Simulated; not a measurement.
Runs of the program on LaNiC2. The structure is orthorhombic, space group Amm2 (No. 38). Conventional cell: a = 3.997 Å, b = 4.539 Å, c = 6.119 Å, α = 90.00°, β = 90.00°, γ = 90.00°. La (site symmetry mm2) has 8 C at 2.80 to 2.83 Å and 6 Ni at 3.10 to 3.11 Å as nearest neighbours. Ni (site symmetry mm2) has 4 C at 1.97 to 2.02 Å as nearest neighbours. C (site symmetry m) is surrounded by 1 C at 1.36 Å. The cell is a database's computed one.

```csv
task,level,U,cell,k mesh,cutoff (eV),points for each segment of the path,hubbard projectors,double counting,gap on the mesh (eV),pressure (GPa),moment (μB),relaxed volume (Å³/atom),largest force (eV/Å)
band structure,PBEsol,-,as given,7 × 7 × 7,420,14,-,-,none,-3.7,0.00,-,0.24
relaxation of cell and atoms,BLYP+D3(BJ),-,relaxed,7 × 7 × 7,420,-,-,-,none,0.0,0.00,13.83,0.01
density of states,r2SCAN,-,as given,7 × 7 × 7,500,-,-,-,none,(a),0.00,-,(b)
phonons,LDA,-,as given,6 × 6 × 6,420,-,-,-,none,-,0.00,-,-
relaxation of cell and atoms,PBEsol+U,"La f U = 6 eV, Ni d U = 5.3 eV",relaxed,7 × 7 × 7,420,-,ortho-atomic (the default),fll (the default),-,0.0,0.00,13.78,-
```

Alike in all rows: potentials or basis built-in PAW; spin collinear, ferromagnetic start; smearing fermi-dirac 0.05 eV.

**Question.** Fill in the values left out.

**Answer.** (a) 0.1; (b) 0.12.

Caveats: the PAW data sets come from PBE, with cores solved anew for the run's functional, which leaves a small shift of forces and pressure; the starting moments weren't kept (some runs); the plane-wave basis is chosen anew once the cell has moved, so the energies of steps on either side of that aren't comparable (some runs); the magnetic or orbital state may not be the lowest (some runs); spin-orbit coupling is left out, which moves the levels of the heavy elements (some runs); pairwise dispersion overbinds metals, which lowers pressure and volume (some runs); the U is typed as a test and isn't derived for this compound (some runs).

A k mesh can miss the band edges, and the runs leave out spin-orbit coupling on La.

A gap of «none» marks a metal or a gap under the smearing width.

Runs at the PBE level aren't shown here.

Cost: 5 timed runs behind this needed 33 s to 2.7 min of wall time each (median 94 s), on 2 threads of Arm Neoverse V1. Among them: PBEsol band structure (4 atoms), 33 s; BLYP+D3(BJ) cell relaxation (4 atoms), 94 s; PBEsol+U cell relaxation (4 atoms), 2.2 min; LDA phonon run, 2.7 min. Launch command: `dft run input.yaml --threads 2 --pin off --max-ram 5120MiB --backend cpu --events-out ev --progress --plain --runs-dir out`. Each time covers all that its run computed. The hosts were shared with other jobs. The program was a development build.
